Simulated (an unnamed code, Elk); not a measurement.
## Deep levels in CsH

```xyz
2
Lattice="0.0000 3.1880 3.1880 3.1880 0.0000 3.1880 3.1880 3.1880 0.0000" Properties=species:S:1:pos:R:3 pbc="T T T"
Cs    0.0000    0.0000    0.0000
H     3.1880    3.1880    3.1880
```

Atom numbers follow the list: Cs1, H2.

The cell is COD entry 9008622, as deposited and not checked against the literature; nothing was relaxed.

Computed with Elk 11.2.3 with local patches, DFT, PBE, all-electron APW+lo, Dirac cores, scalar-relativistic bands.

Sampling and basis: a Γ-centred 8×8×8 k mesh, Fermi–Dirac smearing of 0.0272 eV, R·Kmax = 8 on the mean sphere radius, lmax = 10, no spin polarisation; Elk's stock basis has no local orbital for empty d or f shells, so empty levels can lie too high; the unnamed code's LAPW agrees with Elk's plain run of this crystal within 0.15 eV in the gap (where the two part, Elk's levels and gaps are left out).

Levels are Kohn–Sham eigenvalues in eV below the valence-band top. Cores are solved by the Dirac equation on point nuclei, without Breit or QED terms; the bands are scalar-relativistic. These are initial-state values: measured binding energies are usually larger (except deep s levels of the heaviest atoms), while splittings and shifts carry over better.

**Question.** List the core levels of Cs1.

**Answer.** 1s 35767.0, 2s 5604.0, 2p1/2 5271.5, 2p3/2 4919.2, 3s 1160.85, 3p1/2 1022.04, 3p3/2 954.52, 3d3/2 710.73, 3d5/2 696.40, 4s 214.68, 4p1/2 164.87, 4p3/2 151.10.

**Question.** What are the spin–orbit splittings of the core shells of Cs1?

**Answer.** 2p 352.3 eV, 3p 67.5 eV, 3d 14.3 eV, 4p 13.8 eV.

Shifts from these values (positive: deeper below the valence-band top) under changes of the run:

```json
{"change": "functional revPBE", "Cs1 1s (eV)": "+1.26", "Cs1 4p3/2 (eV)": "+0.06"}
{"change": "volume scaled by 1.03", "Cs1 1s (eV)": "+0.01", "Cs1 4p3/2 (eV)": "+0.01"}
{"change": "volume scaled by 0.97", "Cs1 1s (eV)": "-0.01", "Cs1 4p3/2 (eV)": "-0.01"}
{"change": "functional LDA", "Cs1 1s (eV)": "?", "Cs1 4p3/2 (eV)": "?"}
```

**Question.** What belongs in the row "functional LDA", column "Cs1 4p3/2 (eV)"?

**Answer.** -0.41.

**Question.** What belongs in the row "functional LDA", column "Cs1 1s (eV)"?

**Answer.** -38.55.

Wall-clock with 2 atoms in the input: unnamed code, 8.9 s, on one thread of Arm Neoverse N1 or Arm Neoverse V1 (where recorded). The unnamed code was a development build.
